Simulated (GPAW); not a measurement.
Crystal: SiO2.

```xyz
9
Lattice="3.9756 2.2953 2.6165 -3.9756 2.2953 2.6165 0.0000 -4.5906 2.6165" Properties=species:S:1:pos:R:3 pbc="T T T"
Si   -0.8574   -1.4851    3.9248
Si   -0.8574    1.4851    3.9248
Si    1.7148    0.0000    3.9248
O    -1.3237    2.2953    2.6165
O     2.6496   -0.0013    2.6165
O    -1.3259   -2.2940    2.6165
O     0.7574    1.3118    3.9248
O     0.7574   -1.3118    3.9248
O    -1.5148    0.0000    3.9248
```

The cell comes from a database or a generator and needn't be the stable form of this composition.

```yaml
Program: GPAW 26.7.0
Task: relaxation of cell and atoms
Functional: PBE
Dispersion: D3
Potentials_or_basis: GPAW PAW data sets (gpaw-data 1.2.1)
Cutoff: 800 eV
Basis: pw
k_mesh: 3 × 3 × 3
Occupations: fermi-dirac, width 0.05 eV
Spin: no spin polarisation
```

At the start: pressure 6.0 GPa; volume 15.92 Å³/atom.

Problem. How do energy, volume and symmetry change on relaxing?

Solution. Over 12 steps the energy falls by 13.1 meV/atom and the volume is 16.31 Å³/atom (+2.4 %); space group R32 (No. 155, to 0.05 Å).

Step by step:
| step | energy change (eV) | largest force (eV/Å) | pressure (GPa) | volume (Å³) |
| --- | --- | --- | --- | --- |
| 1 | 0.0000 | 0.7470 | 6.05 | 143.26 |
| 2 | -0.0465 | 0.5092 | 4.77 | 143.67 |
| 3 | -0.1016 | 0.1353 | 1.40 | 144.86 |
| 4 | -0.1045 | 0.1539 | 1.11 | 145.05 |
| 5 | -0.1127 | 0.1002 | 0.23 | 145.80 |
| 6 | -0.1140 | 0.0554 | 0.20 | 145.96 |
| 7 | -0.1145 | 0.0545 | 0.28 | 146.02 |
| 8 | -0.1150 | 0.0484 | 0.32 | 146.10 |
| 9 | -0.1160 | 0.0751 | 0.33 | 146.32 |
| 10 | -0.1170 | 0.0627 | 0.21 | 146.59 |
| 11 | -0.1174 | 0.0237 | 0.06 | 146.75 |
| 12 | -0.1175 | 0.0033 | 0.00 | 146.77 |

Final structure:
```
Si O
1.0
     3.99925    2.30897    2.64898
    -3.99925    2.30897    2.64898
     0.00000   -4.61794    2.64898
Si O
3 6
Direct
  0.28390 0.50000 0.71610
  0.50000 0.71610 0.28390
  0.71610 0.28390 0.50000
  0.32986 0.67014 0.00000
  0.67014 0.00000 0.32986
  0.00000 0.32986 0.67014
  0.69352 0.50000 0.30648
  0.50000 0.30648 0.69352
  0.30648 0.69352 0.50000
```

Caveat: the k mesh is coarse; the real-space grid changes only in steps as the cell moves.

Cost: a run of the PBE+D3 cell relaxation behind this (9 atoms in its input) took 8.3 min on one thread of Arm Neoverse V1. The host was shared with other jobs, which can slow a run.
